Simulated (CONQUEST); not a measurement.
The system is GeSe.

```
CELL_PARAMETERS angstrom
3.82000 0.00000 0.00000
0.00000 4.38000 0.00000
0.00000 0.00000 10.79000
ATOMIC_POSITIONS crystal
Se 0.25000 0.50300 0.14800
Se 0.25000 0.99700 0.64800
Se 0.75000 0.00300 0.35200
Se 0.75000 0.49700 0.85200
Ge 0.25000 0.10600 0.87900
Ge 0.25000 0.39400 0.37900
Ge 0.75000 0.60600 0.62100
Ge 0.75000 0.89400 0.12100
```

Base run:

```yaml
Program: CONQUEST 1.3
Functional: PBE
Potentials_or_basis: PseudoDojo NC PBE, SZP, grid cutoff 120 Ha
k_mesh: 9 × 8 × 3
Occupations: fermi-dirac, width 0.05 eV
Spin: no spin polarisation
```

Its results: band gap on the k mesh 0.67 eV, direct; pressure 7.2 GPa; largest force 1.003 eV/Å.

Problem. The run is repeated on the same cell with these changes: k mesh from 9 × 8 × 3 to 7 × 6 × 3. What comes out?

Solution. Band gap on the k mesh 0.61 eV, indirect (least direct gap 0.67 eV); pressure 7.2 GPa; largest force 1.001 eV/Å.

Caveats: the atomic basis is small; an odd mesh through Γ misses points on the zone boundary, where band edges often lie; the basis of atomic orbitals isn't converged, which shifts pressures, moduli and gaps; forces of over 1 eV/Å show positions far from the minimum, so gaps and moduli don't describe the material at rest.

Time and hardware: of two timed runs behind this (PBE single point), the shorter took 2 min of wall time and the longer 2.1 min, on one thread of Intel Xeon Platinum 8259CL (Skylake/Cascade Lake). Launch command: `Conquest`. The hosts were shared with other jobs, which can slow a run.
